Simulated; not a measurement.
## Energy landscape near a CdO structure

These are results of DFT PBEsol, scalar-relativistic, plane waves, PAW, not measurements.

Settings: cutoff 420 eV, Γ-centred mesh 12×12×6 on the computed 4-atom cell, Gaussian smearing of 0.10 eV; no spin polarisation.

Reference cell:

```
Cd O
1.0
     3.64389    0.00000    0.00000
    -1.82195    3.15571    0.00000
     0.00000    0.00000    5.72849
Cd O
2 2
Direct
  0.66667 0.33333 0.49866
  0.33333 0.66667 0.99866
  0.66667 0.33333 0.88624
  0.33333 0.66667 0.38624
```

Each variant moves atoms of this cell by the vectors given, if any (Å), and then applies a symmetric strain (tensor components, Cartesian axes). The reference cell isn't relaxed at this level. Energies are per atom at zero smearing, counted from the lowest variant. Pressure is positive in compression.

1. strain (xx yy zz yz xz xy, %) -0.95 -1.35 0.35 0.00 0.00 -0.23; moves: Cd1 (0.017, 0.021, 0.093); Cd2 (-0.017, -0.021, 0.093); O3 (0.044, -0.008, -0.093); O4 (-0.044, 0.008, -0.093)
2. no strain; moves: Cd1 (0.056, -0.139, 0.010)
3. no strain; moves: O4 (0.000, 0.045, 0.000)

```json
{"variant": "1", "ΔE (meV/atom)": "47.1", "P (GPa)": "1.65", "largest force (eV/Å)": "1.34", "space group": "P2_1"}
{"variant": "2", "ΔE (meV/atom)": "16.5", "P (GPa)": "-1.65", "largest force (eV/Å)": "1.07", "space group": "P1"}
{"variant": "3", "ΔE (meV/atom)": "0.0", "P (GPa)": "-2.23", "largest force (eV/Å)": "0.31", "space group": "Cm"}
```

This wurtzite form isn't the usual stable structure of the compound.

Time and hardware: 3 timed runs behind this (PBEsol single point; inputs of 4 atoms) took 19 to 35 s of wall time each, on one thread (processor not recorded). The program was a development build.
